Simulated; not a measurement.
Theory: DFT PBE, scalar-relativistic, plane waves, PAW. All cells share a 420 eV cutoff and Γ-centred k meshes spaced at most about 0.3 Å⁻¹ (about 0.25 or finer for metals, 2π included). No spin polarisation.

Each guess is relaxed in cell and atoms at zero pressure, on a coarse mesh first where it starts far from rest and then on a converged one. The steps can't lower the symmetry of the start, but it can rise. Energies are static (0 K, no zero-point motion).

This guess for LuH2 isn't its lowest structure:

```yaml
crystal:
  lattice:
    - [3.00924, 0.00000, 0.00000]
    - [-1.50462, 2.60608, 0.00000]
    - [0.00000, 0.00000, 4.16321]
  atoms:
    - { symbol: Lu, position: [0.00000, 0.00000, 0.50000] }
    - { symbol: H, position: [0.33333, 0.66667, 0.50000] }
    - { symbol: H, position: [0.66667, 0.33333, 0.50000] }
```

**Question.** What does it relax into?

**Answer.** P6/mmm at 10.9 Å³/atom → P6/mmm at 14.2 Å³/atom. Conventional cell: a = 3.586 Å, c = 3.816 Å. Around Lu lie 6 H at 2.07 Å; around H lie 3 H at 2.07 Å and 3 Lu at 2.07 Å.

```
Lu H
1.0
     3.58587    0.00000    0.00000
    -1.79294    3.10546    0.00000
     0.00000    0.00000    3.81627
Lu H
1 2
Direct
  0.00000 0.00000 0.50000
  0.33333 0.66667 0.50000
  0.66667 0.33333 0.50000
```

**Question.** How far does this end lie above the lowest form of LuH2 relaxed in the same way, and what is that form?

**Answer.** It lies 0.48 eV/atom above the lowest of the 5 forms computed, a structure that the Crystallography Open Database (COD) lists, of the fluorite type. Space group Fm-3m (No. 225), cubic, a = 5.020 Å. Lu has 8 H at 2.17 Å; around H lie 4 Lu at 2.17 Å and 6 H at 2.51 Å. That form has 10.5 Å³/atom and no gap on its mesh, nor has the guess's end. Counting H atoms around Lu (those within 1.25 times the shortest such distance or 1.15 times the sum of covalent radii), the guess's end has Lu 6 and the lowest form has Lu 8.

With hydrogen, zero-point motion can shift such differences by 10 meV/atom or more. Some types were kept out of the candidates beforehand, so the set may lack a known form.
